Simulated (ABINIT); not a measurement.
# SnSeS (P3m1) in ABINIT: single point with PBEsol

Aim: the single point of SnSeS with PBEsol.

All numbers are computed with ABINIT 10.8.3 (patched build); they aren't measurements. Logs are shortened: lines on timing, memory, paths and dates and some standing lists are left out, and cuts for length are marked. The log counts tension as positive stress, the text compression.

### Step 1. The crystal as given

It takes space group P3m1 (No. 156, trigonal). Conventional cell: a = 3.760 Å, b = 3.760 Å, c = 6.364 Å, α = 90.00°, β = 90.00°, γ = 120.00°. Sn (site symmetry 3m) is surrounded by 3 S at 2.61 Å and 3 Se at 2.69 Å. Se (site symmetry 3m) is surrounded by 3 Sn at 2.69 Å. S (site symmetry 3m) has 3 Sn at 2.61 Å as nearest neighbours.

The cell comes from a database or a generator and needn't be the stable form of this composition.

### Step 2. Single point, PBEsol

File run.abi:

```
# Pseudopotentials
pp_dirpath "./"
pseudos "Sn.upf, Se.upf, S.upf"

# Structure
acell 7.105753295 7.1057532949 12.0262643192
rprim
     1.0000000000     0.0000000000     0.0000000000
    -0.5000000000     0.8660254038     0.0000000000
     0.0000000000     0.0000000000     1.0000000000
ntypat 3
znucl 50 34 16
natom 3
typat 1 2 3
xcart
    -0.0000000004     4.1025085778     0.0919535386
     0.0000000000     0.0000000000     9.1124255478
     3.5528766478     2.0512542886     2.8218972591

# Plane-wave basis
ecut 39.0

# k points
kptopt 1
ngkpt 6 6 3
nshiftk 1
shiftk 0.0 0.0 0.0

# Exchange and correlation
ixc -116133

# Bands and occupations
nband 22
occopt 3
tsmear 0.05 eV

# SCF cycle
nstep 100
tolvrs 1.0e-10

# Output
iomode 3
prtwf 0
prtden 0
prteig 0
prtebands 0
enunit 1
```

Potentials or basis: PseudoDojo NC SR PBEsol v0.4.1 standard.

Started as:

```bash
$ abinit run.abi > log 2>&1
```

run.abo:

```text
.Version 10.8.3 of ABINIT
 Symmetries : space group P3 m 1 (#156); Bravais hP (primitive hexag.)
================================================================================
 Values of the parameters that define the memory need of the present run
     intxc =       0    ionmov =       0      iscf =       7    lmnmax =       6
     lnmax =       6     mgfft =      72  mpssoang =       3    mqgrid =    3381
     natom =       3  nloc_mem =       1    nspden =       1   nspinor =       1
    nsppol =       1      nsym =       6    n1xccc =    2501    ntypat =       3
    occopt =       3   xclevel =       2
       mpw =        6147          nfft =      115200          nkpt =          17
================================================================================
================================================================================

--------------------------------------------------------------------------------
------------- Echo of variables that govern the present computation ------------
--------------------------------------------------------------------------------
 -outvars: echo values of preprocessed input variables --------
            acell      7.1057532950E+00  7.1057532949E+00  1.2026264319E+01 Bohr
              amu      1.18710000E+02  7.89600000E+01  3.20660000E+01
             ecut      3.90000000E+01 Hartree
           enunit           1
              ixc     -116133
         kptrlatt        6    0    0      0    6    0      0    0    3
          kptrlen      3.60787930E+01
            natom           3
            nband          22
            ngfft          40      40      72
             nkpt          17
            nstep         100
             nsym           6
           ntypat           3
           occopt           3
           prtden           0
        prtebands           0
           prteig           0
            prtwf           0
            rprim      1.0000000000E+00  0.0000000000E+00  0.0000000000E+00
                      -5.0000000000E-01  8.6602540380E-01  0.0000000000E+00
                       0.0000000000E+00  0.0000000000E+00  1.0000000000E+00
          spgroup         156
           tolvrs      1.00000000E-10
           tsmear      1.83746611E-03 Hartree
            typat      1  2  3
           xangst     -2.1167123534E-10  2.1709540454E+00  4.8659717056E-02
                      -2.2931009815E-10  6.3870479817E-11  4.8220879327E+00
                       1.8801013535E+00  1.0854770227E+00  1.4932837200E+00
            xcart     -4.0000066352E-10  4.1025085778E+00  9.1953538600E-02
                      -4.3333328341E-10  1.2069771438E-10  9.1124255478E+00
                       3.5528766471E+00  2.0512542890E+00  2.8218972591E+00
             xred      3.3333333328E-01  6.6666666669E-01  7.6460600033E-03
                      -5.1176618499E-11  1.9613644042E-11  7.5771040000E-01
                       6.6666666662E-01  3.3333333335E-01  2.3464454000E-01
            znucl       50.00000   34.00000   16.00000

================================================================================

 chkinp: Checking input parameters for consistency.

================================================================================
== DATASET  1 ==================================================================

--- !DatasetInfo
iteration_state: {dtset: 1, }
dimensions: {natom: 3, nkpt: 17, mband: 22, nsppol: 1, nspinor: 1, nspden: 1, mpw: 6147, }
cutoff_energies: {ecut:  39.0, pawecutdg:  -1.0, }
electrons: {nelect:   3.60000000E+01, charge:   0.00000000E+00, occopt:   3.00000000E+00, tsmear:   1.83746611E-03, }
meta: {optdriver: 0, ionmov: 0, optcell: 0, iscf: 7, paral_kgb: 0, }
...

 Real(R)+Recip(G) space primitive vectors, cartesian coordinates (Bohr,Bohr^-1):
 R(1)=  7.1057533  0.0000000  0.0000000  G(1)=  0.1407310  0.0812511  0.0000000
 R(2)= -3.5528766  6.1537629  0.0000000  G(2)=  0.0000000  0.1625022  0.0000000
 R(3)=  0.0000000  0.0000000 12.0262643  G(3)=  0.0000000  0.0000000  0.0831513
 Unit cell volume ucvol=  5.2587391E+02 bohr^3
 Angles (23,13,12)=  9.00000000E+01  9.00000000E+01  1.20000000E+02 degrees

 getcut: wavevector=  0.0000  0.0000  0.0000  ngfft=  40  40  72
         ecut(hartree)=     39.000   => boxcut(ratio)=   2.00241

--- Pseudopotential description ------------------------------------------------
- pspini: atom type   1  psp file is ./Sn.upf
12 -116133 2 -1 1628                          pspcod,pspxc,lmax,lloc,mmax
     nproj     2     2     2

- pspini: atom type   2  psp file is ./Se.upf
12 -116133 2 -1 1198                          pspcod,pspxc,lmax,lloc,mmax
     nproj     2     2     2

- pspini: atom type   3  psp file is ./S.upf
12 -116133 2 -1 1146                          pspcod,pspxc,lmax,lloc,mmax
     nproj     2     2     2

   2.53234380E+03                                ecore*ucvol(ha*bohr**3)
--------------------------------------------------------------------------------

================================================================================

--- !BeginCycle
iteration_state: {dtset: 1, }
solver: {iscf: 7, nstep: 100, nline: 4, wfoptalg: 0, }
tolerances: {tolvrs: 1.00E-10, }
...

     iter   Etot(hartree)      deltaE(h)  residm     vres2
 ETOT  1  -208.99447912392    -2.090E+02 8.819E-01 2.998E+02
 ETOT  2  -210.77029246641    -1.776E+00 1.560E-02 3.609E+02
 ETOT  3  -210.79418826508    -2.390E-02 1.407E-02 1.876E+01
 ETOT  4  -210.79523241598    -1.044E-03 2.653E-03 8.566E-01
 ETOT  5  -210.79528919362    -5.678E-05 6.646E-04 2.740E-01
 ETOT  6  -210.79530312057    -1.393E-05 3.957E-04 1.559E-02
 ETOT  7  -210.79530350034    -3.798E-07 8.969E-04 2.739E-03
 ETOT  8  -210.79530363733    -1.370E-07 5.714E-04 4.743E-04
 ETOT  9  -210.79530366059    -2.326E-08 1.254E-03 4.002E-05
 ETOT 10  -210.79530366298    -2.391E-09 6.089E-04 1.647E-07
 ETOT 11  -210.79530366299    -7.418E-12 1.037E-03 1.293E-08
 ETOT 12  -210.79530366299     6.821E-13 4.063E-04 2.867E-09
 ETOT 13  -210.79530366299    -3.126E-12 5.795E-04 2.250E-10
 ETOT 14  -210.79530366299     3.496E-12 2.022E-04 4.410E-11

 At SCF step   14       vres2   =  4.41E-11 < tolvrs=  1.00E-10 =>converged.

 Cartesian components of stress tensor (hartree/bohr^3)
  sigma(1 1)=  3.00904861E-05  sigma(3 2)=  0.00000000E+00
  sigma(2 2)=  3.00904860E-05  sigma(3 1)=  0.00000000E+00
  sigma(3 3)=  5.34082351E-06  sigma(2 1)= -7.46475028E-14

--- !ResultsGS
iteration_state: {dtset: 1, }
comment   : Summary of ground state results
lattice_vectors:
- [  7.1057533,   0.0000000,   0.0000000, ]
- [ -3.5528766,   6.1537629,   0.0000000, ]
- [  0.0000000,   0.0000000,  12.0262643, ]
lattice_lengths: [   7.10575,    7.10575,   12.02626, ]
lattice_angles: [ 90.000,  90.000, 120.000, ] # degrees, (23, 13, 12)
lattice_volume:   5.2587391E+02
convergence: {deltae:  3.496E-12, res2:  4.410E-11, residm:  2.022E-04, diffor: null, }
etotal    :  -2.10795304E+02
entropy   :   0.00000000E+00
fermie    :   1.26969529E-01
cartesian_stress_tensor: # hartree/bohr^3
- [  3.00904861E-05,  -7.46475028E-14,   0.00000000E+00, ]
- [ -7.46475028E-14,   3.00904860E-05,   0.00000000E+00, ]
- [  0.00000000E+00,   0.00000000E+00,   5.34082351E-06, ]
pressure_GPa:  -6.4257E-01
xred      :
- [  3.3333E-01,   6.6667E-01,   7.6461E-03, Sn]
- [ -5.1177E-11,   1.9614E-11,   7.5771E-01, Se]
- [  6.6667E-01,   3.3333E-01,   2.3464E-01,  S]
cartesian_forces: # hartree/bohr
- [ -0.00000000E+00,  -0.00000000E+00,  -1.93732145E-04, ]
- [ -0.00000000E+00,  -0.00000000E+00,  -1.13785955E-03, ]
- [ -0.00000000E+00,  -0.00000000E+00,   1.33159170E-03, ]
force_length_stats: {min:   1.93732145E-04, max:   1.33159170E-03, mean:   8.87727797E-04, }
...

 Integrated electronic density in atomic spheres:
 ------------------------------------------------
 Atom  Sphere_radius  Integrated_density
    1        2.00000         10.47829311
    2        2.00000         13.21082318
    3        2.00000          3.84130210
================================================================================

 ----iterations are completed or convergence reached----

 Mean square residual over all n,k,spin=   56.567E-08; max=  20.216E-05
 reduced coordinates (array xred) for    3 atoms
       0.333333333282      0.666666666686      0.007646060003
      -0.000000000051      0.000000000020      0.757710399999
       0.666666666615      0.333333333353      0.234644540000
 rms dE/dt=  7.0643E-03; max dE/dt=  1.3687E-02; dE/dt below (all hartree)
    1       0.000000000000      0.000000000000      0.002332258277
    2       0.000000000000      0.000000000000      0.013686583994
    3       0.000000000000      0.000000000000     -0.016011689407

 cartesian coordinates (angstrom) at end:
    1     -0.00000000021167     2.17095404543304     0.04865971705600
    2     -0.00000000022931     0.00000000006387     4.82208793267469
    3      1.88010135351048     1.08547702274845     1.49328372001230

 cartesian forces (hartree/bohr) at end:
    1     -0.00000000000000    -0.00000000000000    -0.00019373214548
    2     -0.00000000000000    -0.00000000000000    -0.00113785954996
    3     -0.00000000000000    -0.00000000000000     0.00133159169544
 frms,max,avg= 5.8740417E-04 1.3315917E-03   0.000E+00  0.000E+00 -1.983E-07 h/b

 cartesian forces (eV/Angstrom) at end:
    1     -0.00000000000000    -0.00000000000000    -0.00996210746412
    2     -0.00000000000000    -0.00000000000000    -0.05851109059614
    3     -0.00000000000000    -0.00000000000000     0.06847319806026
 frms,max,avg= 3.0205537E-02 6.8473198E-02   0.000E+00  0.000E+00 -1.019E-05 e/A
 length scales=  7.105753295000  7.105753294900 12.026264319200 bohr
              =  3.760202707462  3.760202707409  6.364025005699 angstroms
 Fermi (or HOMO) energy (eV) =   3.45502   Average Vxc (eV)=  -9.67385
 Eigenvalues (   eV  ) for nkpt=  17  k points:
 kpt#   1, nband= 22, wtk=  0.00926, kpt=  0.0000  0.0000  0.0000 (reduced coord)
 -43.65482  -43.65482  -43.62027  -43.62027  -43.60805  -18.07165  -18.07165  -18.03593
 -18.01741  -18.01741  -10.71221   -8.98547   -2.72527    2.06796    2.06796    2.69541
   2.94905    2.94905    4.24932    6.19158    7.82911    7.82911
 prteigrs : prtvol=0 or 1, do not print more k-points.

--- !EnergyTerms
iteration_state     : {dtset: 1, }
comment             : Components of total free energy in Hartree
kinetic             :  1.29383252404482E+02
hartree             :  7.17367728384302E+01
xc                  : -4.89557545242456E+01
Ewald energy        : -1.03572191149815E+02
psp_core            :  4.81549614119459E+00
local_psp           : -1.90807777187204E+02
non_local_psp       : -7.33951015180357E+01
internal            : -2.10795302995193E+02
'-kT*entropy'       : -6.67794657780673E-07
total_energy        : -2.10795303662988E+02
total_energy_eV     : -5.73603242681242E+03
band_energy         : -2.38650514986301E+01
...

 Cartesian components of stress tensor (hartree/bohr^3)
  sigma(1 1)=  3.00904861E-05  sigma(3 2)=  0.00000000E+00
  sigma(2 2)=  3.00904860E-05  sigma(3 1)=  0.00000000E+00
  sigma(3 3)=  5.34082351E-06  sigma(2 1)= -7.46475028E-14

-Cartesian components of stress tensor (GPa)         [Pressure= -6.4257E-01 GPa]
- sigma(1 1)=  8.85292666E-01  sigma(3 2)=  0.00000000E+00
- sigma(2 2)=  8.85292664E-01  sigma(3 1)=  0.00000000E+00
- sigma(3 3)=  1.57132453E-01  sigma(2 1)= -2.19620536E-09

== END DATASET(S) ==============================================================
================================================================================

 -outvars: echo values of variables after computation  --------
            acell      7.1057532950E+00  7.1057532949E+00  1.2026264319E+01 Bohr
           etotal     -2.1079530366E+02
            fcart     -0.0000000000E+00 -0.0000000000E+00 -1.9373214548E-04
                      -0.0000000000E+00 -0.0000000000E+00 -1.1378595500E-03
                      -0.0000000000E+00 -0.0000000000E+00  1.3315916954E-03
            rprim      1.0000000000E+00  0.0000000000E+00  0.0000000000E+00
                      -5.0000000000E-01  8.6602540380E-01  0.0000000000E+00
                       0.0000000000E+00  0.0000000000E+00  1.0000000000E+00
           strten      3.0090486115E-05  3.0090486043E-05  5.3408235127E-06
                       0.0000000000E+00  0.0000000000E+00 -7.4647502819E-14
           xangst     -2.1167123534E-10  2.1709540454E+00  4.8659717056E-02
                      -2.2931009815E-10  6.3870479817E-11  4.8220879327E+00
                       1.8801013535E+00  1.0854770227E+00  1.4932837200E+00
             xred      3.3333333328E-01  6.6666666669E-01  7.6460600033E-03
                      -5.1176618499E-11  1.9613644042E-11  7.5771040000E-01
                       6.6666666662E-01  3.3333333335E-01  2.3464454000E-01
 Calculation completed.
```

Run time: 1.9 min. Hardware: 1 thread of Arm Neoverse V1, shared host; peak memory 0.12 GiB.

Results:

```yaml
Free_energy: -5736.0324 eV
Pressure: -0.6 GPa
Largest_force: 0.068 eV/Å
Band_gap_on_the_k_mesh: 0.91 eV, indirect (least direct gap 1.30 eV)
Valence_electrons_inside_the_program's_atomic_spheres: Sn 10.48; Se 13.21; S 3.84
```

Forces on the atoms (eV/Å):
```
Sn   0.000  0.000 -0.010
Se   0.000  0.000 -0.059
S    0.000  0.000  0.068
```

Levels at points of the mesh, in eV from the valence-band top:
```
           k point  band 16  band 17  band 18  band 19  band 20  band 21
(0.00, 0.00, 0.00)    -0.29    -0.03    -0.03     1.27     3.21     4.85
(0.50, 0.00, 0.00)    -2.53    -0.95    -0.31     1.16     4.01     5.67
```

Caveat: spin-orbit coupling is left out, which moves the levels of the heavy elements; an odd mesh through Γ misses points on the zone boundary, where band edges often lie; this functional lacks dispersion, which binds the layers, so the pressure and a relaxed spacing across them are unreliable.
